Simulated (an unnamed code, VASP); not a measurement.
# ZrS: VASP beside the unnamed code

File INCAR:

```
  PREC = Accurate
  ENCUT = 520
  EDIFF = 1E-7
  ISMEAR = -1
  SIGMA = 0.02
  LREAL = F
  LASPH = T
  NELM = 100
  ALGO = Normal
  ISIF = 2
  LWAVE = F
  LCHARG = F
  GGA = PE
  NBANDS = 16
```

Contents of KPOINTS:

```
regular mesh
0
Gamma
  8 8 8
```

Contents of POSCAR:

```
ZrS
1.0
    0.0000000000      2.5991373004      2.6775000000
    2.5991373004      0.0000000000      2.6775000000
    2.5991373004      2.5991373004      0.0000000000
Zr S
1 1
Direct
    0.0000000000      0.0000000000      0.0000000000
    0.5000000000      0.5000000000      0.5000000000
```

Input for the unnamed code:

```yaml
crystal:
  lattice:
    - [0.0, 2.5991373004, 2.6775]
    - [2.5991373004, 0.0, 2.6775]
    - [2.5991373004, 2.5991373004, 0.0]
  atoms:
    - { symbol: Zr, position: [0.0, 0.0, 0.0] }
    - { symbol: S, position: [0.5, 0.5, 0.5] }
kpoints:
  mp_grid: { grid: [8, 8, 8] }
scf:
  occupations: { method: fermi_dirac, width: 0.02 }
hamiltonian:
  xc: pbe
  pseudopotentials: { kind: all_electron, lapw: { basis_error: 0.001 } }
output:
  forces: true
  stress: true
  eigenvalues: true
```

Change from the starting cell: z stretched by +2 % at fixed volume.

Alike in both runs: task single point; functional PBE; k mesh 8 × 8 × 8; occupations fermi-dirac, width 0.02 eV; no spin polarisation.

|  | VASP | unnamed code |
| --- | --- | --- |
| version | VASP 6.6.1 | unnamed code |
| potentials or method | VASP PAW PBE potentials, release 64 (Zr_sv, S) | all-electron LAPW, scalar-relativistic |
| plane-wave cutoff (eV) | 520 | see its input |

The unnamed code gave:

```
pressure (GPa)                                  : -1.5
largest component of the traceless stress (GPa) : 4.23
```

Task: Which values does VASP return?

Result: Pressure (GPa): -1.5; largest component of the traceless stress (GPa): 4.24.

The unnamed code ran all-electron here, so the differences hold the error of VASP's frozen core and of both bases.
